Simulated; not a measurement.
Input and command of a plane-wave DFT calculation:

```yaml
crystal:
  lattice:
    - [0.0, 4.6771070515, 7.1301036934]
    - [4.2998209042, 0.0, 7.1301036934]
    - [4.2998209042, 4.6771070515, 0.0]
  atoms:
    - { symbol: K, position: [0.75, 0.75, 0.75] }
    - { symbol: K, position: [0.25, 0.25, 0.25] }
    - { symbol: K, position: [0.27281933, 0.72718067, 0.27281933] }
    - { symbol: K, position: [0.72718067, 0.27281933, 0.72718067] }
    - { symbol: P, position: [0.14074456, 0.70845004, 0.85925544] }
    - { symbol: P, position: [0.29154996, 0.85925544, 0.70845004] }
    - { symbol: P, position: [0.85925544, 0.29154996, 0.14074456] }
    - { symbol: P, position: [0.70845004, 0.14074456, 0.29154996] }
    - { symbol: P, position: [0.84849642, 0.84849642, 0.15150358] }
    - { symbol: P, position: [0.15150358, 0.15150358, 0.84849642] }
basis:
  ecutwfc: 420
kpoints:
  mp_grid: { grid: [4, 4, 4] }
hamiltonian:
  xc: pbe
scf:
  occupations: { method: gaussian, width: 0.1 }
  lower_state_search: "off"
output:
  forces: true
  stress: true
  eigenvalues: true
```

```bash
dft run input.yaml --threads 1 --pin off --max-ram 2560MiB --backend cpu --events-out ev --progress --plain --runs-dir out
```

Processor: Intel(R) Xeon(R) 6975P-C (Granite Rapids), 1 thread, on a host shared with other jobs.

Q: Estimate time, memory and problem size.

A: About 7.2 s on 1 thread of Intel(R) Xeon(R) 6975P-C (Granite Rapids), on a shared host, peak memory 0.59 GiB. It solves 43 bands at 18 k points (the mesh reduced by the symmetry that the task leaves, which can be less than the crystal's) with about 5595 plane waves, in 6 SCF iterations.
